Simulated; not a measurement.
# Li3Pb: energy and pressure over a range of volumes, part 2 of 2

Aim: scale the cell of Li3Pb up and down at fixed shape and fractional positions, and get the equilibrium volume and bulk modulus with LAPW, PAW and all-electron datasets made for the crystal.

DFT PBEsol; a database cell (COD). «Crystal datasets» are all-electron PAW datasets made for this crystal.

### Step 9. Volume × 1.01, PAW

Input file input.yaml:

```yaml
crystal:
  lattice:
    - [0.0, 3.354608055, 3.354608055]
    - [3.354608055, 0.0, 3.354608055]
    - [3.354608055, 3.354608055, 0.0]
  atoms:
    - { symbol: Li, position: [0.5, 0.5, 0.5] }
    - { symbol: Li, position: [0.25, 0.25, 0.25] }
    - { symbol: Li, position: [0.75, 0.75, 0.75] }
    - { symbol: Pb, position: [0.0, 0.0, 0.0] }
kpoints:
  mp_grid: { grid: [11, 11, 11] }
scf:
  occupations: { method: fermi_dirac, width: 0.05 }
hamiltonian:
  xc: pbesol
  pseudopotentials: { kind: paw }
output:
  forces: true
  stress: true
  eigenvalues: true
  efg: { contact_densities: true }
```

Run with:

```bash
> dft run input.yaml --threads 1 --pin off --max-ram 4096MiB --backend cpu --events-out ev --progress --plain --runs-dir out
```

Standard output (excerpt; [...] marks lines left out):

```text
Pb: output.efg is read without spin–orbit coupling, which moves field gradients at and beside such atoms by some per cent and up to a factor of two; PAW files take it under magnetization.noncollinear and magnetization.spin_orbit
[...]
Pseudopotentials: kind: paw
Pseudopotential: Li, paw, valence charge 3, recommended cutoff 420 eV (normal)
Pseudopotential: Pb, paw, valence charge 14, recommended cutoff 420 eV (normal)
Functional definition: PBEsol
[...]
Crystal: 4 atoms, lattice volume = 75.501 Å³
Basis set: ecut = 420 eV, 1459 PW (Γ), exchange–correlation on 64×64×64 points (8 copies of the dense FFT grid, shifted against one another)
Bands: 16, of which v1, the nominal top of the filled ones, is band 12 counted from 1 (11 counted from 0)
Symmetry: 48 space group operations
Space group: Fm-3m (ITA 225), of the structure as read, at distance tolerance 4.2e-5 Å
k-points: 56 of 1331
[...]
  P = ⅓ Tr σ = -1.0223 GPa (-10.223 kbar)
--- PAW observables at the nuclei: V_zz in 10²¹ V/m², potentials from the cell's mean, atoms counted from 1 ---
  atom   1  Li V_zz =    +0.000000   η = 0.0000   by run symmetry: forbidden
            electrostatic potential = -166.903963 V   contact ρ = 93.002645 e/Å³
  atom   2  Li V_zz =    +0.000000   η = 0.0000   by run symmetry: forbidden
            electrostatic potential = -167.496860 V   contact ρ = 93.103175 e/Å³
  atom   3  Li V_zz =    +0.000000   η = 0.0000   by run symmetry: forbidden
            electrostatic potential = -167.496860 V   contact ρ = 93.103175 e/Å³
  atom   4  Pb V_zz =    -0.000000   η = 0.0000   by run symmetry: forbidden
            electrostatic potential = -17474.113205 V   contact ρ = 16511371.697806 e/Å³
--- Band table (eV; the first three rows and the last of 56) ---
  k-point 0: bands = ["-40.6491", "-40.1577", "-40.1510", "-10.9878", "-10.9878", "-10.9878", "-10.9500", "-10.9500", "-3.5913", "6.4905", "6.4905", "6.4905", "7.4854", "8.7101", "8.7101", "8.7101"]
[...]
```

Run time: 3.3 s. Hardware: 1 thread of Intel Xeon 6975P-C (Granite Rapids), shared host; peak memory 0.45 GiB.

Read from it: pressure -1.02 GPa; no gap.

### Step 10. Volume × 1.01, crystal datasets

input.yaml, as its differences from that of step 9:

```diff
@@ -16,3 +16,3 @@
   xc: pbesol
-  pseudopotentials: { kind: paw }
+  pseudopotentials: { kind: all_electron, datasets: crystal }
 output:
```

Run with:

```bash
> dft run input.yaml --threads 1 --pin off --max-ram 4096MiB --backend cpu --events-out ev --progress --plain --runs-dir out
```

Standard output (excerpt; [...] marks lines left out):

```text
[...]
Pb: output.efg is read without spin–orbit coupling, which moves field gradients at and beside such atoms by some per cent and up to a factor of two; PAW files take it under magnetization.noncollinear and magnetization.spin_orbit
[...]
Pseudopotentials: kind: all_electron
Pseudopotential: Li, paw, valence charge 1, recommended cutoff 260 eV (normal), Koelling and Harmon's equation, gaussian nucleus
Pseudopotential: Pb, paw, valence charge 14, recommended cutoff 260 eV (normal), Koelling and Harmon's equation, gaussian nucleus
Functional definition: PBEsol
[...]
Crystal: 4 atoms, lattice volume = 75.501 Å³
Basis set: ecut = 260 eV, 725 PW (Γ), exchange–correlation on 50×50×50 points (8 copies of the dense FFT grid, shifted against one another)
Bands: 13, of which v1, the nominal top of the filled ones, is band 9 counted from 1 (8 counted from 0)
Symmetry: 48 space group operations
[...]
       -0.000000      -1.026462       0.000000
        0.000000      -0.000000      -1.026462
  P = ⅓ Tr σ = -1.0265 GPa (-10.265 kbar)
--- PAW observables at the nuclei: V_zz in 10²¹ V/m², potentials from the cell's mean, atoms counted from 1 ---
  atom   1  Li V_zz =    -0.000000   η = 0.0000   by run symmetry: forbidden
            electrostatic potential = -166.687213 V   contact ρ = 93.008282 e/Å³
  atom   2  Li V_zz =    -0.000000   η = 0.0000   by run symmetry: forbidden
            electrostatic potential = -167.275836 V   contact ρ = 93.109601 e/Å³
  atom   3  Li V_zz =    -0.000000   η = 0.0000   by run symmetry: forbidden
            electrostatic potential = -167.275836 V   contact ρ = 93.109601 e/Å³
  atom   4  Pb V_zz =    +0.000000   η = 0.0000   by run symmetry: forbidden
            electrostatic potential = -17471.063469 V   contact ρ = 16499898.809765 e/Å³
--- Band table (eV; the first three rows and the last of 56) ---
  k-point 0: bands = ["-9.1844", "-9.1844", "-9.1844", "-9.1466", "-9.1466", "-1.7896", "8.2919", "8.2919", "8.2919", "9.2883", "10.5121"]
[...]
```

Run time: 4.4 s. Hardware: 1 thread of Intel Xeon 6975P-C (Granite Rapids), shared host; peak memory 0.48 GiB.

Read from it: pressure -1.03 GPa; no gap.

### Step 11. Volume × 1.04, LAPW

Input file input.yaml:

```yaml
crystal:
  lattice:
    - [0.0, 3.3874984667, 3.3874984667]
    - [3.3874984667, 0.0, 3.3874984667]
    - [3.3874984667, 3.3874984667, 0.0]
  atoms:
    - { symbol: Li, position: [0.5, 0.5, 0.5] }
    - { symbol: Li, position: [0.25, 0.25, 0.25] }
    - { symbol: Li, position: [0.75, 0.75, 0.75] }
    - { symbol: Pb, position: [0.0, 0.0, 0.0] }
kpoints:
  mp_grid: { grid: [11, 11, 11] }
  band_path:
    path:
      - [0.0, 0.0, 0.0]
      - [0.5, 0.0, 0.5]
      - [0.625, 0.25, 0.625]
      - [0.375, 0.375, 0.75]
      - [0.0, 0.0, 0.0]
      - [0.5, 0.5, 0.5]
      - [0.5, 0.25, 0.75]
      - [0.5, 0.0, 0.5]
    npoints: 5
scf:
  occupations: { method: fermi_dirac, width: 0.05 }
hamiltonian:
  xc: pbesol
  pseudopotentials: { kind: all_electron, lapw: { basis_error: 0.001 } }
output:
  forces: true
  stress: true
  eigenvalues: true
```

Run with:

```bash
> dft run input.yaml --threads 1 --pin off --max-ram 4096MiB --backend cpu --events-out ev --progress --plain --runs-dir out
```

Standard output (excerpt; [...] marks lines left out):

```text
LAPW: plane waves up to 6.240 Å⁻¹, error target 1.0e-3 eV per atom; small_component_spin mean_spin; Li in spheres of 1.157 Å, 3 of its electrons in bands, Dirac shells []; Pb in spheres of 1.776 Å, 36 of its electrons in bands, Dirac shells []
[...]
Pseudopotentials: kind: all_electron
Pseudopotential: Li, LAPW, valence charge 3, Koelling and Harmon's equation, gaussian nucleus
Pseudopotential: Pb, LAPW, valence charge 36, Koelling and Harmon's equation, gaussian nucleus
Functional definition: PBEsol
[...]
Crystal: 4 atoms, lattice volume = 77.744 Å³
Basis set: ecut = 148.33261459788122 eV, 331 PW (Γ), exchange–correlation at level 2
Bands: 27, of which v1, the nominal top of the filled ones, is band 23 counted from 1 (22 counted from 0)
Symmetry: 48 space group operations
Space group: Fm-3m (ITA 225), of the structure as read, at distance tolerance 4.3e-5 Å
k-points: 56 of 1331
[...]
the basis was enlarged: its passes take 116.8 KiB over the memory plan, 1 of 1 planned eigensolver slots
[...]
SCF iter   9: F=-568525.518059 eV  HF=-568525.518059 eV  |F-HF|=1.16e-9  |Δ(HF+E_count)|=   5.24e-9  Δρ=3.09e-6  dr2=1.03e-8  ethr=3.31e-10  ⟨swp⟩=2.3  Hψ=4423  notcnv=0
[...]
NSCF: frozen V_eff on 36 k-points
SCF converged after 9 iterations
Free energy (F): -568525.518059 eV
[...]
E sigma→0 (E₀):  -568525.512810 eV
Entropy (-TS):   -0.010499 eV (-2.625 meV/atom)
Fermi energy:    6.743828 eV
[...]
--- Forces (eV/Å), atoms counted from 1 ---
  atom   1  Li     0.00000000    -0.00000000    -0.00000000
  atom   2  Li     0.00000000    -0.00000000     0.00000000
  atom   3  Li    -0.00000000    -0.00000000    -0.00000000
  atom   4  Pb    -0.00000000    -0.00000000    -0.00000000
[...]
--- Stress (GPa, compression-positive) ---
       -1.663769       0.000000       0.000000
        0.000000      -1.663769       0.000000
        0.000000       0.000000      -1.663769
  P = ⅓ Tr σ = -1.6638 GPa (-16.638 kbar)
--- Band table (eV; the first three rows and the last of 56) ---
[...]
```

Run time: 8.9 s. Hardware: 1 thread of Intel Xeon 6975P-C (Granite Rapids), shared host; peak memory 0.41 GiB.

In short: pressure -1.66 GPa; no gap.

### Step 12. Volume × 1.04, PAW

Input file input.yaml:

```yaml
crystal:
  lattice:
    - [0.0, 3.3874984667, 3.3874984667]
    - [3.3874984667, 0.0, 3.3874984667]
    - [3.3874984667, 3.3874984667, 0.0]
  atoms:
    - { symbol: Li, position: [0.5, 0.5, 0.5] }
    - { symbol: Li, position: [0.25, 0.25, 0.25] }
    - { symbol: Li, position: [0.75, 0.75, 0.75] }
    - { symbol: Pb, position: [0.0, 0.0, 0.0] }
kpoints:
  mp_grid: { grid: [11, 11, 11] }
scf:
  occupations: { method: fermi_dirac, width: 0.05 }
hamiltonian:
  xc: pbesol
  pseudopotentials: { kind: paw }
output:
  forces: true
  stress: true
  eigenvalues: true
  efg: { contact_densities: true }
```

Run with:

```bash
> dft run input.yaml --threads 1 --pin off --max-ram 4096MiB --backend cpu --events-out ev --progress --plain --runs-dir out
```

Standard output (excerpt; [...] marks lines left out):

```text
Pb: output.efg is read without spin–orbit coupling, which moves field gradients at and beside such atoms by some per cent and up to a factor of two; PAW files take it under magnetization.noncollinear and magnetization.spin_orbit
[...]
Pseudopotentials: kind: paw
Pseudopotential: Li, paw, valence charge 3, recommended cutoff 420 eV (normal)
Pseudopotential: Pb, paw, valence charge 14, recommended cutoff 420 eV (normal)
Functional definition: PBEsol
[...]
Crystal: 4 atoms, lattice volume = 77.744 Å³
Basis set: ecut = 420 eV, 1471 PW (Γ), exchange–correlation on 72×72×72 points (8 copies of the dense FFT grid, shifted against one another)
Bands: 16, of which v1, the nominal top of the filled ones, is band 12 counted from 1 (11 counted from 0)
Symmetry: 48 space group operations
Space group: Fm-3m (ITA 225), of the structure as read, at distance tolerance 4.3e-5 Å
k-points: 56 of 1331
[...]
  P = ⅓ Tr σ = -1.6628 GPa (-16.628 kbar)
--- PAW observables at the nuclei: V_zz in 10²¹ V/m², potentials from the cell's mean, atoms counted from 1 ---
  atom   1  Li V_zz =    -0.000000   η = 0.0000   by run symmetry: forbidden
            electrostatic potential = -166.559461 V   contact ρ = 92.994287 e/Å³
  atom   2  Li V_zz =    +0.000000   η = 0.0000   by run symmetry: forbidden
            electrostatic potential = -167.153155 V   contact ρ = 93.091017 e/Å³
  atom   3  Li V_zz =    +0.000000   η = 0.0000   by run symmetry: forbidden
            electrostatic potential = -167.153155 V   contact ρ = 93.091017 e/Å³
  atom   4  Pb V_zz =    +0.000000   η = 0.0000   by run symmetry: forbidden
            electrostatic potential = -17473.830279 V   contact ρ = 16511380.798462 e/Å³
--- Band table (eV; the first three rows and the last of 56) ---
  k-point 0: bands = ["-40.9313", "-40.4346", "-40.4287", "-11.2072", "-11.2072", "-11.2072", "-11.1722", "-11.1722", "-3.7436", "6.2253", "6.2253", "6.2253", "7.0648", "8.4366", "8.4366", "8.4366"]
[...]
```

It took 3.2 s on 1 thread of Intel Xeon 6975P-C (Granite Rapids), shared host; peak memory 0.48 GiB.

Read from it: pressure -1.66 GPa; no gap.

### Step 13. Volume × 1.04, crystal datasets

input.yaml, as its differences from that of step 12:

```diff
@@ -16,3 +16,3 @@
   xc: pbesol
-  pseudopotentials: { kind: paw }
+  pseudopotentials: { kind: all_electron, datasets: crystal }
 output:
```

Run with:

```bash
> dft run input.yaml --threads 1 --pin off --max-ram 4096MiB --backend cpu --events-out ev --progress --plain --runs-dir out
```

Standard output (excerpt; [...] marks lines left out):

```text
[...]
Pb: output.efg is read without spin–orbit coupling, which moves field gradients at and beside such atoms by some per cent and up to a factor of two; PAW files take it under magnetization.noncollinear and magnetization.spin_orbit
[...]
Pseudopotentials: kind: all_electron
Pseudopotential: Li, paw, valence charge 1, recommended cutoff 260 eV (normal), Koelling and Harmon's equation, gaussian nucleus
Pseudopotential: Pb, paw, valence charge 14, recommended cutoff 260 eV (normal), Koelling and Harmon's equation, gaussian nucleus
Functional definition: PBEsol
[...]
Crystal: 4 atoms, lattice volume = 77.744 Å³
Basis set: ecut = 260 eV, 725 PW (Γ), exchange–correlation on 54×54×54 points (8 copies of the dense FFT grid, shifted against one another)
Bands: 13, of which v1, the nominal top of the filled ones, is band 9 counted from 1 (8 counted from 0)
Symmetry: 48 space group operations
[...]
       -0.000000      -1.667046       0.000000
        0.000000       0.000000      -1.667046
  P = ⅓ Tr σ = -1.6670 GPa (-16.670 kbar)
--- PAW observables at the nuclei: V_zz in 10²¹ V/m², potentials from the cell's mean, atoms counted from 1 ---
  atom   1  Li V_zz =    -0.000000   η = 0.0000   by run symmetry: forbidden
            electrostatic potential = -166.341944 V   contact ρ = 92.999682 e/Å³
  atom   2  Li V_zz =    -0.000000   η = 0.0000   by run symmetry: forbidden
            electrostatic potential = -166.932440 V   contact ρ = 93.096969 e/Å³
  atom   3  Li V_zz =    +0.000000   η = 0.0000   by run symmetry: forbidden
            electrostatic potential = -166.932440 V   contact ρ = 93.096969 e/Å³
  atom   4  Pb V_zz =    +0.000000   η = 0.0000   by run symmetry: forbidden
            electrostatic potential = -17470.783647 V   contact ρ = 16499907.289362 e/Å³
--- Band table (eV; the first three rows and the last of 56) ---
  k-point 0: bands = ["-9.4563", "-9.4563", "-9.4563", "-9.4213", "-9.4213", "-1.9942", "7.9744", "7.9744", "7.9744", "8.8155", "10.1863"]
[...]
```

Wall time 4.7 s (1 thread of Intel Xeon 6975P-C (Granite Rapids), shared host); peak memory 0.49 GiB.

Result: pressure -1.67 GPa; no gap.

### Step 14. The equation of state

The rows at scale 1 come from earlier runs of the unscaled cell with the same settings.

| method | volume (Å³/atom) | F above the lowest (meV/atom) | pressure (GPa) |
| --- | --- | --- | --- |
| LAPW | 17.567 | 1.4 | 0.91 |
| LAPW | 18.315 | 0.0 | -0.28 |
| LAPW | 18.688 | 1.3 | -0.79 |
| LAPW | 18.875 | 2.3 | -1.02 |
| LAPW | 19.436 | 7.1 | -1.66 |
| PAW | 17.567 | 1.4 | 0.91 |
| PAW | 18.315 | 0.0 | -0.28 |
| PAW | 18.688 | 1.3 | -0.79 |
| PAW | 18.875 | 2.3 | -1.02 |
| PAW | 19.436 | 7.0 | -1.66 |
| crystal datasets | 17.567 | – | 0.91 |
| crystal datasets | 18.315 | – | -0.28 |
| crystal datasets | 18.688 | – | -0.79 |
| crystal datasets | 18.875 | – | -1.03 |
| crystal datasets | 19.436 | – | -1.67 |

### Step 15. Results

What follows sums up all 2 parts.

```
                                  quantity           value
                 equilibrium volume (LAPW)  18.126 Å³/atom
                       bulk modulus (LAPW)        27.4 GPa
            its pressure derivative (LAPW)             3.9
                  equilibrium volume (PAW)  18.127 Å³/atom
                        bulk modulus (PAW)        27.3 GPa
             its pressure derivative (PAW)             3.9
     equilibrium volume (crystal datasets)  18.124 Å³/atom
           bulk modulus (crystal datasets)        27.4 GPa
its pressure derivative (crystal datasets)             3.9
```

**Reading.** By LAPW, the pressure vanishes at 18.13 Å³/atom (-3.0 % from the starting cell) and the bulk modulus there is 27.4 GPa (Birch-Murnaghan, third order). PAW's volume lies less than 0.01 % and its modulus less than 0.1 % from LAPW's. No thermal or zero-point expansion is included. Spin-orbit coupling is left out, though the cell holds Pb; in elements this heavy it can shift bands and gaps by tenths of an eV.
